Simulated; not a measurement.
Crystal: FeSb.

```xyz
4
Lattice="4.0600 0.0000 0.0000 -2.0300 3.5161 0.0000 0.0000 0.0000 5.1300" Properties=species:S:1:pos:R:3 pbc="T T T"
Sb    2.0300    1.1720    3.8475
Sb    0.0000    2.3440    1.2825
Fe    0.0000    0.0000    2.5650
Fe    0.0000    0.0000    0.0000
```

Base run:

| Property | Result |
| --- | --- |
| Program | unnamed code |
| Functional | PBE |
| Potentials or basis | built-in PAW |
| Cutoff | 420 eV (not typed: the program's choice for these potentials) |
| k mesh | 6 × 6 × 5 |
| Occupations | fermi-dirac, width 0.05 eV |
| Spin | collinear spin, ferromagnetic start |
| Starting moments | [0.0, 0.0, 4.5, 4.5] μB |
| Fixed moment | 9 μB |

Its results: pressure 25.8 GPa; site moments Sb +0.36; Fe +3.49 μB.

Task: After a change of settings the same cell gave: pressure 16.8 GPa; site moments Sb +0.20; Fe +3.15 μB. Which change was it?
A. fixed moment from 9 μB to 3 μB; moments at the start from [0.0, 0.0, 4.5, 4.5] to [0.0, 0.0, 1.5, 1.5]
B. fixed moment from 9 μB to 1.5 μB; moments at the start from [0.0, 0.0, 4.5, 4.5] to [0.0, 0.0, 0.75, 0.75]
C. fixed moment from 9 μB to 12 μB; moments at the start from [0.0, 0.0, 4.5, 4.5] to [0.0, 0.0, 6.0, 6.0]
D. fixed moment from 9 μB to 7.5 μB; moments at the start from [0.0, 0.0, 4.5, 4.5] to [0.0, 0.0, 3.75, 3.75]

Result: D.

Caveats: the total moment is fixed, so each spin has its own Fermi level; only a ferromagnetic start was run, and an antiferromagnetic order may lie lower in energy; the thresholds are loose for stress.

Time and hardware: 7 timed runs behind this (PBE single point; inputs of 4 atoms) took 5.1 to 8.5 s of wall time each (median 6.6 s), on 2 threads of Arm Neoverse V1. Launch command: `dft run input.yaml --threads 2 --pin off --max-ram 5632MiB --backend cpu --events-out ev --progress --plain --runs-dir out`. The hosts were shared with other jobs. The program was a development build.
